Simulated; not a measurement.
CuCl: strain energy, fitted

CuCl, P6_3mc, a = 3.818 Å, c = 6.324 Å. This isn't the usual stable structure of the compound. The program: PBE, PAW, 420 eV, Γ-centred 12×12×6 mesh on 4 atoms, Gaussian smearing 0.02 eV; no spin polarisation. Series: equal strain along all axes, cell held, atoms relaxed; x is the strain in per cent. y is the free energy over the unstrained cell, V0 = 19.959 Å³/atom.

| x (%) | y (meV/atom) |
| --- | --- |
| -4.5 | 66.27 |
| -3.0 | 27.55 |
| -1.5 | ? |
| 0.0 | 0.00 |
| 1.5 | 5.80 |
| 3.0 | 21.73 |
| 4.5 | 46.04 |

Q: Fit y = c2 x² + c3 x³ to the other rows, turn c2 into a modulus, and predict the missing energy.

A: Least squares on the rows shown. y = 2.7671 x² − 0.11075 x³. In eV per unit strain² c2 is 27.67; the stiffness is B for this strain (E = 9/2 B V0 ε², shape held): 2 × 27.67 × 160.2 / (9 × 19.959) = 49 GPa. At x = -1.5 the fit asked for gives 6.60 meV/atom. The run gave 6.43 meV/atom, so the fit is 0.17 meV/atom too high, within the rms miss on the fitted rows (0.19 meV/atom).

Time and hardware: 14 of the runs behind this (inputs of 4 atoms) took 14 to 31 s of wall time each (median 19 s), on one thread of Arm Neoverse V2. Among them: PBE single point, 14 s; PBE relaxation (6 runs), 23 to 31 s each. Each time covers all that its run computed. The hosts were shared, and the program was a development build.
